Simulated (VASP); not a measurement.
KMnF3:

```
Mn K F
1.0
     4.18930    0.00000    0.00000
     0.00000    4.18930    0.00000
     0.00000    0.00000    4.18930
Mn K F
1 1 3
Direct
  0.00000 0.00000 0.00000
  0.50000 0.50000 0.50000
  0.00000 0.00000 0.50000
  0.00000 0.50000 0.00000
  0.50000 0.00000 0.00000
```

| Quantity | Value |
| --- | --- |
| Program | VASP 6.6.1 |
| Task | single point |
| Functional | PBE |
| Potentials or basis | VASP PAW PBE potentials, release 64 (Mn_pv, K_sv, F) |
| Cutoff | 900 eV |
| k mesh | 6 × 6 × 6 |
| Occupations | gaussian, width 0.02 eV |
| Spin | collinear spin, ferromagnetic start |
| Starting moments | [4.0, 0.0, 0.0, 0.0, 0.0] μB |

On this cell: pressure 3.3 GPa; largest force zero by symmetry; net moment 5.00 μB per cell; site moments Mn +4.57; K +0.00; F +0.07 μB; band gap on the k mesh 1.26 eV, indirect (least direct gap 2.03 eV).

The same run follows on a disturbed copy (grid = ENCUT=900 k=6x6x6 ISMEAR=0 SIGMA=0.02 PREC=Accurate EDIFF=1e-08 LREAL=False ADDGRID=False LASPH=True; atoms moved at random, drawn with an rms of 0.1 Å):

```xyz
5
Lattice="4.1893 0.0000 0.0000 0.0000 4.1893 0.0000 0.0000 0.0000 4.1893" Properties=species:S:1:pos:R:3 pbc="T T T"
Mn    0.0108    0.0931   -0.1801
K     2.1633    2.0795    2.1157
F     0.0130    0.0375    2.2111
F    -0.0424    2.1151    0.0048
F     2.1138    0.0276    0.0759
```

Problem. What changes?

Solution. The energy moves by +89.7 meV/atom; pressure 7.2 GPa; largest force 3.599 eV/Å; net moment 5.00 μB per cell; site moments Mn +4.52; K +0.00; F +0.09, +0.07 μB; band gap on the k mesh 1.03 eV, indirect (least direct gap 1.89 eV).

Forces in eV/Å, atoms in the order of the input:
```
Mn   0.104 -0.491  3.564
K   -0.072  0.116 -0.175
F    0.031 -0.110 -3.590
F    0.066  0.492  0.137
F   -0.129 -0.008  0.064
```

Stress tensor (GPa, compression positive):
```
 3.28 -0.09 -0.01
-0.09  4.17  0.57
-0.01  0.57 14.14
```

Caveats: a cell with one magnetic atom can't hold antiferromagnetic order, which such compounds often take.

A k mesh can miss the band edges.

Of two timed runs behind this (PBE single point; inputs of 5 atoms), the shorter took 2.1 min of wall time and the longer 12 min, on one MPI rank of AMD EPYC 9R45 (Zen 5). Launch command: `mpirun -np 1 vasp_std > vasp.out`. The hosts were shared, so the times are rough.
